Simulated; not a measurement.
**TiSi: equation of state with r2SCAN**

TiSi:

```
Ti Si
1.0
     3.79895    0.00000    0.00000
     0.00000    1.80670    2.13948
     0.00000   -1.80670    2.13948
Ti Si
1 1
Direct
  0.00000 0.04484 0.04484
  0.50000 0.55666 0.55666
```

The cell comes from a database or a generator and needn't be the stable form of this composition.

```yaml
Program: an electronic-structure code
Task: equation of state
Functional: r2SCAN
Potentials_or_basis: built-in PAW
Cutoff: 500 eV
Density_cutoff: 2000 eV
k_mesh: 7 × 10 × 10
Occupations: fermi-dirac, width 0.05 eV
Spin: no spin polarisation
```

```json
{"Equilibrium volume": "14.48 Å³/atom", "Bulk modulus at fixed shape and positions": "144 GPa", "Pressure derivative of the bulk modulus": "4.1"}
```

Energy against volume, from the lowest point:
```csv
volume (Å³/atom),energy (meV/atom)
13.803,15.06
14.097,4.48
14.391,0.00
14.684,1.04
14.978,7.05
15.272,17.55
15.566,32.08
```

All runs of the series together: 46 s on 2 threads of Arm Neoverse V1, with other jobs on the host.

Caveat: the cell was scaled at fixed shape and fractional positions, which overstates the stiffness of a crystal with free parameters, most of all of layers and chains; the PAW data sets were made with another functional, which shifts forces and pressure a little.
